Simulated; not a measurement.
# CuAu: the effect of functional

The system is CuAu.

```
CELL_PARAMETERS angstrom
2.82936 0.00000 0.00000
0.00000 2.82936 0.00000
0.00000 0.00000 3.70940
ATOMIC_POSITIONS crystal
Au 0.00000 0.00000 0.00000
Cu 0.50000 0.50000 0.50000
```

The cell isn't the ideal one: volume scaled by 1.02.

Alike in all runs:

| Quantity | Value |
| --- | --- |
| Program | unnamed code |
| Task | single point |
| Potentials or basis | all-electron LAPW, scalar-relativistic |
| Cutoff | 267 eV (chosen from the basis error) |
| Basis error allowed | 0.001 eV/atom |
| k mesh | 9 × 9 × 7 |
| Occupations | fermi-dirac, width 0.05 eV |
| Spin | no spin polarisation |

| functional | pressure (GPa) |
| --- | --- |
| LDA | -11.8 |
| PBEsol | -6.8 |
| r2SCAN | ? |

Question: What does the run with functional r2SCAN give?

Answer: Pressure -3.3 GPa.

Wall-clock times with 2 atoms in the input: LDA single point, 20 s; PBEsol single point, 25 s; r2SCAN single point, 33 s. They ran on one thread of Arm Neoverse V2. This isn't a like-for-like benchmark. The hosts were shared with other jobs. The program was a development build.
